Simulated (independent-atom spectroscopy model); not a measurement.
# Electron backscattering and penetration of HfMo₂O₈

Material: HfMo₂O₈, density 5.581 g/cm³ (from a DFT-relaxed cell). Monte Carlo simulation with 6000 electron tracks, free-atom Dirac elastic cross sections and the Joy-Luo stopping power; no straggling, secondaries or channelling.

Beam tilt 30° from the normal.

```
beam (keV)  backscatter coefficient  mean exit energy / beam energy  depth holding 99 % of tracks (nm)  median deposition depth (nm)  radius holding 90 % of exits (nm)
         2                     0.34                            0.69                                 48                            14                                 24
        10                     0.38                            0.73                                530                           150                                300
        15                     0.37                            0.72                               1000                           300                                590
```

Run: 0.78 s of CPU time on 1 thread of Intel(R) Xeon(R) Processor @ 2.60GHz (shared host), peak memory 0.87 GiB.
